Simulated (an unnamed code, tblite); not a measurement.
Tl2CdGeTe4: GFN1-xTB, run from Python

These are simulated results from tblite 0.8.0, not measurements. The cell began as a measured structure and was relaxed with r2SCAN+rVV10 in plane waves (unnamed code). All runs are without spin polarisation.

Space group I-42m (No. 121), tetragonal; conventional cell a = 8.443 Å, c = 7.103 Å, 31.64 Å³ an atom. Tl is surrounded by 8 Te at 3.50–3.68 Å and 2 Tl at 3.55 Å; Cd is surrounded by 4 Te at 2.85 Å and 2 Ge at 3.55 Å; Ge is surrounded by 4 Te at 2.62 Å and 2 Cd at 3.55 Å; Te is surrounded by 1 Ge at 2.62 Å and 1 Cd at 2.85 Å and 4 Tl at 3.50–3.68 Å.

tblite solves periodic systems at the zone centre alone, so the script builds a cluster of 1×1×2 conventional cells (32 atoms), which folds in a coarse mesh of k points.

Input script:

```python
import json
from ase import Atoms
from ase.build import make_supercell
from ase.units import Bohr, GPa, Hartree
from tblite.interface import Calculator

atoms = Atoms(['Tl', 'Tl', 'Cd', 'Ge', 'Te', 'Te', 'Te', 'Te'],
              cell=[[-4.22146878, 4.22146878, 3.55136706], [4.22146878, -4.22146878, 3.55136706], [4.22146878, 4.22146878, -3.55136706]],
              scaled_positions=[[0.5, 0.0, 0.5], [0.0, 0.5, 0.5], [0.5, 0.5, 0.0], [0.0, 0.0, 0.0], [0.949270744, 0.949270744, 0.347995458], [0.050729256, 0.398724714, 0.0], [0.601275286, 0.601275286, 0.652004542], [0.398724714, 0.050729256, 0.0]],
              pbc=True)
cluster = make_supercell(atoms, [[0, 1, 1], [1, 0, 1], [2, 2, 0]])
calc = Calculator('GFN1-xTB', cluster.numbers, cluster.positions / Bohr, lattice=cluster.cell[:] / Bohr, periodic=cluster.pbc)
calc.set('temperature', 0.02 / Hartree)
calc.set('max-iter', 150)
res = calc.singlepoint()
levels = res.get('orbital-energies') * Hartree
nv = round(res.get('orbital-occupations').sum() / 2)
cells = len(cluster) // len(atoms)
out = {'energy_per_cell': res.get('energy') * Hartree / cells, 'homo': levels[nv - 1], 'lumo': levels[nv],
       'stress': (-res.get('virial') * Hartree / cluster.get_volume() / GPa).tolist(), 'charges': res.get('charges')[:len(atoms)].tolist(), 'electrons': 2 * nv / cells}
json.dump(out, open('results.json', 'w'))
for key, value in out.items():
    print(key, value)
```

Command: `python run.py`.

The log:

```
------------------------------------------------------------
  cycle        total energy    energy error   density error
------------------------------------------------------------
      1     -81.58197865667  -8.1391425E+01   3.6773855E-01
      2     -81.14207725513   4.3990140E-01   3.5321599E-01
      3     -81.24063234339  -9.8555088E-02   2.0051802E-01
      4     -81.44542282117  -2.0479048E-01   1.8284117E-01
      5     -82.24702772593  -8.0160490E-01   1.9502952E-02
      6     -82.24867429541  -1.6465695E-03   8.4753400E-03
      7     -82.24993016244  -1.2558670E-03   2.3609357E-03
      8     -82.24998959149  -5.9429050E-05   3.4949874E-04
      9     -82.24998907215   5.1934239E-07   3.0512209E-04
     10     -82.24999112831  -2.0561581E-06   1.0390338E-04
     11     -82.24999117193  -4.3628873E-08   5.4534562E-05
     12     -82.24999116941   2.5262636E-09   2.8568352E-05
     13     -82.24999119664  -2.7231792E-08   2.6483876E-06
------------------------------------------------------------

energy_per_cell -559.5340652381468
homo -8.296632684353694
lumo -6.923297943513948
stress [[-2.6565690080053206, -4.838439900067946e-07, 4.059636272649693e-08], [-4.838439898574194e-07, -2.6565690080053015, 4.059633716091197e-08], [4.059636272092783e-08, 4.059633742405591e-08, -1.9062483657424898]]
charges [0.2228281463731454, 0.22282814637314807, 0.029832804111516786, 0.07967835053624095, -0.13880136786155145, -0.13879843489791677, -0.13880048335050688, -0.13879843489792215]
electrons 36.0
```

The cycle table is in hartree for the whole cluster, and the lines after it are in eV (the energy for one cell). The printed stress is in GPa and positive in compression, and the pressure is its mean diagonal.

GFN1-xTB gives a gap of 1.37 eV. On the same cell, plane-wave PBE (unnamed code, 6×6×6 k points and the special points) gives a gap of 0.22 eV and r2SCAN a gap of 0.48 eV; on shared hosts these took about 53 and 110 core-seconds on the 8-atom cell. Spin-orbit coupling, left out in all these runs, can cut or reorder the gap by tenths of an eV, up to about 1 eV with Pb or Bi. xTB was fitted to molecules, so gaps, charges and pressures of solids can be far off, and the gap also depends on the size of the cluster.

The same script was run on cells scaled at fixed shape and fractional coordinates:

```
volume (Å³/atom)  energy (meV/atom)  pressure (GPa, positive in compression)  gap (eV)
           27.85               32.6                                     6.27      1.36
           29.75               -9.1                                     1.11      1.39
           31.64                0.0                                    -2.41      1.37
           33.54               41.7                                    -4.18      1.30
           35.44              101.4                                    -6.31      1.25
```

A Birch-Murnaghan fit puts the minimum at 30.23 Å³/atom, 4.5 % below the given cell, with a bulk modulus of 60.1 GPa at fixed shape.

xTB was fitted mostly to molecules, and a small cluster samples few k points, so gaps, pressures and kinks along a curve can be far from a solid's.

Spin-orbit coupling is left out; in compounds of Pb, Bi, Tl or Hg it can lower a gap by up to about 1 eV, split its edges or invert the bands.
